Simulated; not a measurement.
# Coordination and energy in low-dimensional Co

Theory: DFT PBE, scalar-relativistic, plane waves, PAW.

Cutoff 420 eV, Γ-centred meshes of like density (1×1×29 for the 1-atom cell), Gaussian smearing of 0.05 eV, energies at zero smearing and 0 K, each start's symmetry kept, collinear spin.

Bulk Co (Im-3m) has 8 nearest neighbours at 2.43 Å and a cohesive energy of 4.93 eV against the spin-polarised free atom. These structures stand in vacuum and were relaxed; neighbours count within 1.1 bulk bonds.

```
          start atoms × neighbours mean bond (Å) energy over bulk (eV/atom)
   linear chain                 1×2           2.15                        3.11
dimerised chain                 2×2           2.18                        3.11
   ladder chain                 4×3           2.22                        2.28
   zigzag chain                 2×4           2.28                        2.23
    strip chain                 2×4           2.29                        2.22
```

Question: Compare two estimates without free parameters: bonds of fixed strength, and a band energy that grows as the square root of coordination.

Answer: With fixed bonds an atom with z neighbours loses E_coh(1 − z/8); in the second-moment picture the band narrows as √z and it loses E_coh(1 − √(z/8)). Averaged over the atoms, in eV:
```json
{"start": "linear chain", "fixed bonds": "3.70", "square root": "2.47", "computed": "3.11"}
{"start": "dimerised chain", "fixed bonds": "3.70", "square root": "2.47", "computed": "3.11"}
{"start": "ladder chain", "fixed bonds": "3.08", "square root": "1.91", "computed": "2.28"}
{"start": "zigzag chain", "fixed bonds": "2.47", "square root": "1.44", "computed": "2.23"}
{"start": "strip chain", "fixed bonds": "2.47", "square root": "1.44", "computed": "2.22"}
```

The rms misses are 0.54 and 0.66 eV. Fixed bonds overshoot every row, yet the square root does worse than fixed bonds, and the bonds shorten by up to 12 %. What is left over reflects bond lengths, electronic shells, hybridisation and moments, which neither estimate holds. In bcc metals the six second neighbours, 15 % further out, also bind; the bulk count leaves them out, and a contracted structure can pull some inside the cut.

Each run keeps its start's symmetry and one magnetic start, so lower states can exist. Rows stand on unlike meshes and boxes, so starts that end alike can differ by a few hundredths of an eV per atom.

Cost: 5 runs of about 11 core-minutes in all, on Arm Neoverse V1 (shared hosts).